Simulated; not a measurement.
Density of states of MoN (P6_3/mmc, a = 2.859 Å, b = 2.859 Å, c = 5.685 Å, α = 90.00°, β = 90.00°, γ = 120.00°), in states per eV and primitive cell, averaged over bins of 0.5 eV. Computed with DFT PBE, scalar-relativistic, plane waves, PAW.

Plane waves to 420 eV, a k mesh through Γ of 18×18×8 on the computed 4-atom cell and Gaussian smearing (0.10 eV); no spin polarisation.

The cell is relaxed at this level. The states (both spins) are summed by tetrahedra on a 27×27×12 mesh at the self-consistent density. Energies are bin centres; the table starts no lower than −8 eV and ends at 6 eV, or lower where the solved bands end.

It is a metal at this level.

```csv
E − E_F (eV),total,Mo 4d,N 2p,N 2s,Mo 5s
-7.80,2.38,0.90,1.27,0.02,0.13
-7.30,3.19,1.17,1.75,0.03,0.16
-6.80,2.59,0.96,1.47,0.04,0.06
-6.30,2.48,0.89,1.46,0.04,0.04
-5.80,3.23,1.18,1.90,0.04,0.04
-5.30,3.57,1.36,2.06,0.03,0.03
-4.80,2.86,1.03,1.72,0.02,0.02
-4.30,1.95,0.75,1.13,0.02,0.01
-3.80,0.54,0.26,0.26,0.01,0.01
-3.30,1.36,0.69,0.62,0.01,0.02
-2.80,1.96,1.37,0.52,0.02,0.03
-2.30,2.22,1.83,0.32,0.01,0.03
-1.80,1.75,1.54,0.17,0.01,0.01
-1.30,1.24,1.08,0.13,0.01,0.01
-0.80,1.33,1.08,0.21,0.01,0.01
-0.30,1.93,1.49,0.37,0.02,0.02
0.20,2.01,1.59,0.34,0.03,0.03
0.70,2.43,1.96,0.37,0.03,0.03
1.20,2.19,1.78,0.32,0.03,0.03
1.70,2.78,2.25,0.37,0.08,0.04
2.20,4.18,3.32,0.56,0.19,0.05
2.70,3.31,2.59,0.48,0.16,0.04
3.20,1.96,1.19,0.41,0.27,0.04
3.70,2.22,1.25,0.59,0.29,0.03
4.20,1.80,0.99,0.59,0.16,0.02
4.70,2.13,1.14,0.76,0.14,0.03
5.20,1.52,0.78,0.57,0.07,0.04
5.70,1.39,0.68,0.54,0.05,0.06
```

The columns after the total are the main Löwdin projections on the occupied valence shells of the potentials; 2 others are left out. The rest of the total lies in those, in shells that are empty in the free atom, which aren't projected, and between the atoms.

A ferromagnetic start lost its moments in a first run, so spin was left out; other magnetic orders weren't tried.

Whether MoN exists in this form wasn't checked.

Cost: 1 run of about 0.55 core-minutes, on Intel Xeon 6975P-C (Granite Rapids) (shared hosts).